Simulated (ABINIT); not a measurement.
Nb3B4:

```
Nb B
1.0
    -1.56850    1.65250    7.41000
     1.56850   -1.65250    7.41000
     1.56850    1.65250   -7.41000
Nb B
3 4
Cartesian
  1.5685 0.0000 0.0000
  0.0000 0.0000 12.1524
  0.0000 0.0000 2.6676
  0.0000 0.0000 9.2477
  0.0000 0.0000 5.5723
  0.0000 1.6525 0.8299
  1.5685 0.0000 6.5801
```

```yaml
Program: ABINIT 10.8.3 (patched build)
Task: single point
Functional: PBE
Potentials_or_basis: JTH PAW PBE v2.0
Cutoff: 435 eV
k_mesh: 12 × 12 × 12
Occupations: fermi-dirac, width 0.05 eV
Spin: no spin polarisation
```

On this cell: pressure -7.6 GPa; largest force 2.686 eV/Å; band gap on the k mesh none (metal or under the smearing width).

The same run follows on a disturbed copy (atoms moved at random, drawn with an rms of 0.05 Å):

```
Nb B
1.0
    -1.56850    1.65250    7.41000
     1.56850   -1.65250    7.41000
     1.56850    1.65250   -7.41000
Nb B
3 4
Direct
  0.98376 0.48742 0.47243
  0.81521 0.81253 0.99544
  0.17951 0.19009 0.01096
  0.61995 0.62649 0.99248
  0.37835 0.37787 0.00538
  0.56401 0.07328 0.52631
  0.44359 0.95502 0.51007
```

What does the disturbed cell give?

The energy (extrapolated to zero smearing) moves by +15.8 meV/atom; pressure -7.6 GPa; largest force 3.095 eV/Å; band gap on the k mesh none (metal or under the smearing width).

Forces on the atoms (eV/Å):
```
Nb   1.109  1.018 -0.041
Nb   0.246  0.067  0.100
Nb  -0.456 -0.145  0.465
B    0.397  0.155  0.030
B   -0.021 -0.239 -0.457
B   -0.766 -0.579  2.943
B   -0.509 -0.277 -3.040
```

Stress tensor (GPa, compression positive):
```
 -3.30   0.61  -0.69
  0.61  -5.07   0.05
 -0.69   0.05 -14.39
```

Caveats: the atomic spheres overlap; forces of over 1 eV/Å show positions far from the minimum, so gaps and moduli don't describe the material at rest (some runs).

Time and hardware: of two timed runs behind this (PBE single point; inputs of 7 atoms), the shorter needed 6.8 min of wall time and the longer 24 min, on 4 MPI ranks of Arm Neoverse V2. Launch command: `mpirun --bind-to none -np 4 abinit run.abi > log 2>&1`. The hosts were shared with other jobs.
